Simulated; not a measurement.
# An input for PH₃O₄

```yaml
crystal:
  lattice:
    - [5.89602, 0.0, 0.0]
    - [0.0, 4.959821, 0.0]
    - [-1.28435, 0.0, 11.028837]
  atoms:
    - { symbol: H, position: [0.23728, 0.95484, 0.010281] }
    - { symbol: H, position: [0.76272, 0.45484, 0.489719] }
    - { symbol: H, position: [0.76272, 0.04516, 0.989719] }
    - { symbol: H, position: [0.23728, 0.54516, 0.510281] }
    - { symbol: H, position: [0.858315, 0.444517, 0.173427] }
    - { symbol: H, position: [0.141685, 0.944517, 0.326573] }
    - { symbol: H, position: [0.141685, 0.555483, 0.826573] }
    - { symbol: H, position: [0.858315, 0.055483, 0.673427] }
    - { symbol: H, position: [0.466257, 0.602955, 0.181912] }
    - { symbol: H, position: [0.533743, 0.102955, 0.318088] }
    - { symbol: H, position: [0.533743, 0.397045, 0.818088] }
    - { symbol: H, position: [0.466257, 0.897045, 0.681912] }
    - { symbol: P, position: [0.203646, 0.285791, 0.140573] }
    - { symbol: P, position: [0.796354, 0.785791, 0.359427] }
    - { symbol: P, position: [0.796354, 0.714209, 0.859427] }
    - { symbol: P, position: [0.203646, 0.214209, 0.640573] }
    - { symbol: O, position: [0.271148, 0.14805, 0.022024] }
    - { symbol: O, position: [0.728852, 0.64805, 0.477976] }
    - { symbol: O, position: [0.728852, 0.85195, 0.977976] }
    - { symbol: O, position: [0.271148, 0.35195, 0.522024] }
    - { symbol: O, position: [0.937798, 0.313463, 0.119672] }
    - { symbol: O, position: [0.062202, 0.813463, 0.380328] }
    - { symbol: O, position: [0.062202, 0.686537, 0.880328] }
    - { symbol: O, position: [0.937798, 0.186537, 0.619672] }
    - { symbol: O, position: [0.287086, 0.133003, 0.25562] }
    - { symbol: O, position: [0.712914, 0.633003, 0.24438] }
    - { symbol: O, position: [0.712914, 0.866997, 0.74438] }
    - { symbol: O, position: [0.287086, 0.366997, 0.75562] }
    - { symbol: O, position: [0.306257, 0.575326, 0.136576] }
    - { symbol: O, position: [0.693743, 0.075326, 0.363424] }
    - { symbol: O, position: [0.693743, 0.424674, 0.863424] }
    - { symbol: O, position: [0.306257, 0.924674, 0.636576] }
kpoints:
  mp_grid: { grid: [4, 5, 2] }
scf:
  occupations: { method: fermi_dirac, width: 0.02 }
  max_iter: 75
hamiltonian:
  xc: pbe
  pseudopotentials: { kind: paw }
output:
  forces: true
  stress: true
  populations: true
  efg:
    quadrupole_moments_barn: { H: 0.00285783, O: -0.02558 }
    contact_densities: true
basis:
  ecutrho_ratio: 0
```

```sh
dft run input.yaml --threads 1 --pin off --max-ram 2560MiB --backend cpu --events-out ev --progress --plain --runs-dir out
```

Task: What happens when this input is run?

Result: The program refused the input. The input holds a density cutoff far too low. The program says:

```
Error: invalid value for `basis.ecutrho_ratio`: must be in [1, 1024]; got 0
```

Against a sound input the change was `basis.ecutrho_ratio`: not typed → 0; `scf.max_iter`: not typed → 75.

With the sound settings the run converges and gives V_zz (10²¹ V/m²) H1 3.64 (η 0.08), H5 2.11 (η 0.16), H9 2.21 (η 0.12), P -1.97 (η 0.21), O17 13.36 (η 0.76), O21 11.79 (η 0.80), among others; a site carries the number of its first atom in the input. The largest force is 0.3 eV/Å, so the atoms aren't at the calculated equilibrium and relaxing them would move these values.
